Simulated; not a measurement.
Runs of the program on SiOs. Symmetry: Pm-3m, No. 221, cubic system. The conventional cell has a = 2.938 Å, b = 2.938 Å, c = 2.938 Å, α = 90.00°, β = 90.00°, γ = 90.00°. Os (site symmetry m-3m) has 8 Si at 2.54 Å as nearest neighbours. Around Si (site symmetry m-3m) lie 8 Os at 2.54 Å. The cell comes from a database or a generator and needn't be the stable form of this composition.

```csv
task,level,cutoff (eV),smearing,gap on the mesh (eV),pressure (GPa)
single point,LDA,253,fermi-dirac 0.05 eV,none,-5.7
single point,PBE,253,gaussian 0.1 eV,none,6.4
single point,RPBE,253,gaussian 0.02 eV,none,(a)
single point,PBEsol,253,gaussian 0.1 eV,none,-1.0
```

Alike in all rows: potentials or basis all-electron LAPW, scalar-relativistic; no spin polarisation; cell as given; k mesh 9 × 9 × 9; basis error allowed 0.001 eV/atom.

Q: Estimate the missing entries.

A: (a) 9.8.

A k mesh can miss the band edges, and the runs leave out spin-orbit coupling on Os.

A gap of «none» marks a metal or a gap under the smearing width.

Wall-clock times with 2 atoms in the input: LDA single point, 8.7 s; PBEsol single point, 8.8 s; PBE single point, 8.9 s; RPBE single point, 8.9 s. They ran on one thread of Arm Neoverse V1. The times give a sense of scale, and aren't a controlled comparison. The hosts were shared, so the times are rough. The program was a development build.
